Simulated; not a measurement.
SrTiO₃: field gradients at two levels of theory

Cell: a structure deposited in the COD whose atoms were relaxed with PBE, the cell held.

```yaml
crystal:
  lattice:
    - [-2.75550, 2.75550, 3.89800]
    - [2.75550, -2.75550, 3.89800]
    - [2.75550, 2.75550, -3.89800]
  atoms:
    - { symbol: Sr, position: [0.75000, 0.25000, 0.50000] }
    - { symbol: Sr, position: [0.25000, 0.75000, 0.50000] }
    - { symbol: Ti, position: [0.00000, 0.00000, 0.00000] }
    - { symbol: Ti, position: [0.50000, 0.50000, 0.00000] }
    - { symbol: O, position: [0.25000, 0.25000, 0.00000] }
    - { symbol: O, position: [0.75000, 0.75000, 0.00000] }
    - { symbol: O, position: [0.72832, 0.22832, 0.95665] }
    - { symbol: O, position: [0.22832, 0.27168, 0.50000] }
    - { symbol: O, position: [0.27168, 0.77168, 0.04335] }
    - { symbol: O, position: [0.77168, 0.72832, 0.50000] }
```

Atom numbers follow the list; atoms alike are taken as one site, whose name carries the number of the first.

First run. All values are calculated (DFT, PBE, plane waves and PAW, scalar-relativistic, 420 eV cutoff, Γ-centred 8×8×8 k-points, Fermi–Dirac smearing 0.02 eV), not measured.

| site | atom | V_zz (10²¹ V/m²) | η |
| --- | --- | --- | --- |
| Sr | 1 | -1.43 | 0.00 |
| Ti | 3 | -0.31 | 0.00 |
| O5 | 5 | 1.21 | 0.00 |
| O7 | 7 | 1.45 | 0.03 |

Second run. The same atoms and settings, except that the functional is LDA.

(1) What does the second run give?

## Answers

(1) 

```csv
site,atom,V_zz,η,change of V_zz
Sr,1,-1.45,0.00,-0.02
Ti,3,-0.32,0.00,-0.01
O5,5,0.87,0.00,-0.34
O7,7,1.11,0.04,-0.34
```

The largest change of V_zz is on O5, from 1.21 to 0.87. In per cent, |V_zz| changes by +1 on Sr, -29 to -23 on O (all sites that start above 0.5).

Without spin–orbit coupling (the program notes it for Sr) the gradients can shift by some per cent, and by up to a factor of two, as the program warns.
For the first run: At this cell the PBE pressure is 5 GPa, so with PBE the cell would grow if it were relaxed.
For the second run: At this cell the LDA pressure is -7 GPa, so with LDA the cell would shrink if it were relaxed.

Time and hardware: of two timed runs behind this (inputs of 10 atoms), the shorter took 2.6 s of wall time and the longer 11 s, on 4 threads of AMD EPYC 9R45 (Zen 5). Launch command: `dft run input.yaml --threads 4 --pin off --max-ram 8192MiB --backend cpu --events-out ev --progress --plain --runs-dir out`. The hosts were shared with other jobs. The program was a development build.
